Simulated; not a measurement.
# ZnO: stiffness from a series of strains

```xyz
4
Lattice="3.2494 0.0000 0.0000 -1.6247 2.8141 0.0000 0.0000 0.0000 5.2038" Properties=species:S:1:pos:R:3 pbc="T T T"
Zn    0.0000    1.8760    0.0000
Zn    1.6247    0.9380    2.6019
O     0.0000    1.8760    1.9884
O     1.6247    0.9380    4.5903
```

Atom numbers follow the list: Zn1, Zn2, O3, O4.

The geometry is COD entry 9004178, unchecked; take it as a test cell.

Theory: DFT, LDA, all-electron LAPW, scalar-relativistic.

Settings: a Γ-centred 11×11×6 k mesh, Fermi–Dirac smearing of 0.02 eV, basis error target 0.5 meV/atom, no spin polarisation.

The strain is applied along the Cartesian axes of the cell as listed (the other components stay zero). Fractional coordinates are held (clamped ions).

σ is the change of stress from the unstrained cell, whose pressure is -7.03 GPa (positive in compression); in σ tension is positive, so slopes are stress–strain coefficients at that pressure.

Only quantities that a quadratic follows smoothly over the whole series are listed; rougher ones are left out.

| εzz | σzz (GPa) | σxx (GPa) |
| --- | --- | --- |
| -0.0300 | -9.19 | -1.95 |
| -0.0100 | -2.76 | -0.61 |
| 0.0000 | 0.00 | 0.00 |
| 0.0100 | 2.49 | 0.57 |
| 0.0200 | 4.74 | 1.10 |
| 0.0300 | 6.77 | 1.61 |

(1) Fit the series and read off the stiffness at zero strain.

(2) One run, at εzz = -0.0200, is withheld. Predict its row.

Answers

(1) Least-squares fits y = p0 + p1 x + p2 x² to the rows give σzz (GPa): p1 = 265, p2 = -1300; σxx (GPa): p1 = 59.2, p2 = -190. So C33 = 265 GPa and C13 = 59 GPa, for these axes.

(2) The fits give -5.85, -1.26; the run gave -5.81, -1.25.

Run times: 7 timed runs behind this (inputs of 4 atoms) took 1.7 to 2.2 min of wall time each (median 1.8 min), on one thread of Arm Neoverse V2. Launch command: `dft run input.yaml --threads 1 --pin off --max-ram 6144MiB --backend cpu --events-out ev --progress --plain --runs-dir out`. The hosts were shared, and the program was a development build.
